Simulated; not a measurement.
MnI2:

```xyz
3
Lattice="4.1600 0.0000 0.0000 -2.0800 3.6027 0.0000 0.0000 0.0000 6.8200" Properties=species:S:1:pos:R:3 pbc="T T T"
I     2.0800    1.2009    5.1150
I     0.0000    2.4018    1.7050
Mn    0.0000    0.0000    0.0000
```

* Program: an electronic-structure code
* Task: relaxation of cell and atoms
* Functional: PBEsol
* Potentials or basis: all-electron LAPW, scalar-relativistic
* Basis error allowed: 0.002 eV/atom
* k mesh: 7 × 7 × 4
* Occupations: fermi-dirac, width 0.05 eV
* Spin: collinear spin, ferromagnetic start
* Starting moments: [0.0, 0.0, 4.0] μB

At the start: volume 34.07 Å³/atom.

Problem. Where does the relaxation end?

Solution. Over 7 steps the energy falls by 26.1 meV/atom and the volume is 32.91 Å³/atom (-3.4 %); space group P-3m1 (No. 164, to 0.05 Å); moment 5.00 μB per cell.

The path:
| step | energy change (eV) | largest force (eV/Å) | volume (Å³) |
| --- | --- | --- | --- |
| 1 | 0.0000 | 0.5321 | 102.21 |
| 2 | -0.0467 | 0.3670 | 101.32 |
| 3 | -0.0767 | 0.0207 | 99.13 |
| 4 | -0.0781 | 0.0073 | 98.34 |
| 5 | -0.0783 | 0.0015 | 98.39 |
| 6 | -0.0784 | 0.0007 | 98.74 |
| 7 | -0.0784 | 0.0007 | 98.74 |

Final structure:
```
I Mn
1.0
     4.06233    0.00000    0.00000
    -2.03116    3.51808    0.00000
     0.00000    0.00000    6.90911
I Mn
2 1
Direct
  0.66667 0.33333 0.76301
  0.33333 0.66667 0.23699
  0.00000 0.00000 0.00000
```

Caveat: this functional lacks dispersion, which binds the layers, so the pressure and a relaxed spacing across them are unreliable.

The PBEsol cell relaxation behind this (3 atoms in its input) needed 56 s of wall time on 4 threads of Intel Xeon 6975P-C (Granite Rapids), with a peak memory of 0.65 GiB. The command was `dft run input.yaml --threads 4 --pin off --max-ram 12288MiB --backend cpu --events-out ev --progress --plain --runs-dir out`. The host was shared with other jobs. The program was a development build.
